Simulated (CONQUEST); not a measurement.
## HgS under changes of volume

One of the cells (25.047 Å³/atom); the others are scaled copies at fixed shape and fractional positions:

```
CELL_PARAMETERS angstrom
4.13778 0.00000 0.00000
0.00000 4.13778 0.00000
0.00000 0.00000 5.85170
ATOMIC_POSITIONS crystal
Hg 0.00000 0.00000 0.00000
Hg 0.50000 0.50000 0.50000
S 0.00000 0.50000 0.25000
S 0.50000 0.00000 0.75000
```

Measurements of this composition are mostly on another form, of space group No. 152.

* Program: CONQUEST 1.3
* Functional: PBE
* Potentials or basis: PseudoDojo NC PBE, DZ, grid of 40 × 40 × 60 points
* k mesh: 7 × 7 × 5
* Occupations: fermi-dirac, width 0.05 eV
* Spin: no spin polarisation

```csv
volume (Å³/atom),energy over the lowest point (meV/atom),pressure (GPa)
23.544,?,?
24.045,113.18,11.5
24.546,80.11,9.6
25.047,52.98,7.8
25.548,31.12,6.3
26.049,13.60,4.9
26.550,0.00,3.7
```

Question: What does the run at 23.544 Å³/atom give?

Answer: Energy over the lowest point 152.49 meV/atom; pressure 13.6 GPa.

Worked out: A Birch-Murnaghan fit of order 3 (a polynomial in V^(-2/3)) to the other rows has no minimum within the range. It gives 153.19 meV/atom at 23.544 Å³/atom, against the run's 152.49, and -dE/dV = 14.0 GPa, against 13.6.

Energies are extrapolated to zero smearing.

Caveats: the atomic basis is small; the basis of atomic orbitals isn't converged, which shifts pressures, moduli and gaps; the run breaks the cell's symmetry a little (some runs).

Time and hardware: 7 timed runs behind this (PBE equation of state) took 15 to 16 s of wall time each (median 16 s), on one thread of AMD EPYC 9R45 (Zen 5). Launch command: `Conquest`. The hosts were shared, so the times are rough.
